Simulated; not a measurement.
Runs of the program on CdO2. The structure is trigonal, space group P-3m1 (No. 164). The conventional cell has a = 3.476 Å, b = 3.476 Å, c = 4.148 Å, α = 90.00°, β = 90.00°, γ = 120.00°. Cd (site symmetry -3m) is surrounded by 6 O at 2.25 Å. O (site symmetry 3m) has 3 Cd at 2.25 Å as nearest neighbours. The cell comes from a database or a generator and needn't be the stable form of this composition.

```tsv
potentials or basis	cutoff (eV)	basis error allowed	pressure (GPa)	largest force (eV/Å)
all-electron PAW datasets made for the crystal	360	-	-10.5	0.31
all-electron LAPW, inner shells corrected to Dirac's equation	311	0.002 eV/atom	-10.5	0.31
all-electron LAPW, scalar-relativistic	311	0.002 eV/atom	-10.5	0.31
all-electron LAPW, non-relativistic	311	0.002 eV/atom	-7.5	(a)
```

Alike in all rows: task band structure; level PBEsol; no spin polarisation; cell as given; k mesh 9 × 9 × 7; smearing fermi-dirac 0.05 eV.

Fill in the values left out.

(a) 0.09.

Caveats: relativity is left out, which matters for the heavier elements (some runs).

The runs don't all hold the same shells in valence.

Cost: 4 timed runs behind this (PBEsol band structure; inputs of 3 atoms) took 9.5 to 16 s of wall time each, on 2 threads of Arm Neoverse V2. Launch command: `dft run input.yaml --threads 2 --pin off --max-ram 8192MiB --backend cpu --events-out ev --progress --plain --runs-dir out`. The hosts were shared, and the program was a development build.
